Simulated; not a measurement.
**Deforming CsI**

```xyz
2
Lattice="4.5667 0.0000 0.0000 0.0000 4.5667 0.0000 0.0000 0.0000 4.5667" Properties=species:S:1:pos:R:3 pbc="T T T"
Cs    0.0000    0.0000    0.0000
I     2.2833    2.2833    2.2833
```

Atoms are numbered in the order listed.

Conventional cell: a = 4.567 Å, b = 4.567 Å, c = 4.567 Å, α = 90.00°, β = 90.00°, γ = 90.00°. Around Cs (atom 1) lie 8 I at 3.95 Å. I (atom 2) has 8 Cs at 3.95 Å as nearest neighbours.

The cell is COD entry 9008790, as deposited and not checked against the literature; nothing was relaxed.

No spin–orbit coupling, which matters for the heavy atoms here.

All numbers below come from DFT, PBE, all-electron LAPW, scalar-relativistic.

Sampling and basis: a Γ-centred 7×7×7 k mesh, Fermi–Dirac smearing of 0.01 eV, basis error target 0.25 meV/atom, no spin polarisation.

The unchanged cell is at 0.75 GPa.

x, y and z are the Cartesian axes of the cell as listed; fractional coordinates follow a strain, and an engineering shear is twice the off-diagonal strain component.

**Question.** With this change (z strained by -3 % at fixed volume), what becomes of the energy and stress and gap?

**Answer.** Energy change +4 meV/atom; stress change (xx, yy, zz, yz, xz, xy) -0.28, -0.28, 0.56, 0.00, 0.00, 0.00 GPa, compression positive; gap on the k mesh 3.91 → 3.73 eV.

**Question.** With this change (atom 2 (I) moved by (0.2000, 0.0000, 0.0000) Å), what becomes of the energy and stress and forces and gap?

**Answer.** Energy change +8 meV/atom; stress change (xx, yy, zz, yz, xz, xy) 0.08, 0.16, 0.16, 0.00, 0.00, 0.00 GPa, compression positive; change of the force on I2 (-0.157, 0.000, 0.000) eV/Å; gap on the k mesh 3.91 → 3.92 eV.

**Question.** What force constant does this one finite step give for I2 along its displacement (all its periodic images move with it)?

**Answer.** k = −ΔF·u/|u|² = 0.79 eV/Å², so the force pulls the atom back.

Run times: 3 timed runs behind this (inputs of 2 atoms) took 10 to 19 s of wall time each, on one thread of Intel Xeon 6975P-C (Granite Rapids) or Intel Xeon Platinum 8259CL (Skylake/Cascade Lake). Launch command: `dft run input.yaml --threads 1 --pin off --max-ram 2048MiB --backend cpu --events-out ev --progress --plain --runs-dir out`. The hosts were shared, so the times are rough. The program was a development build.
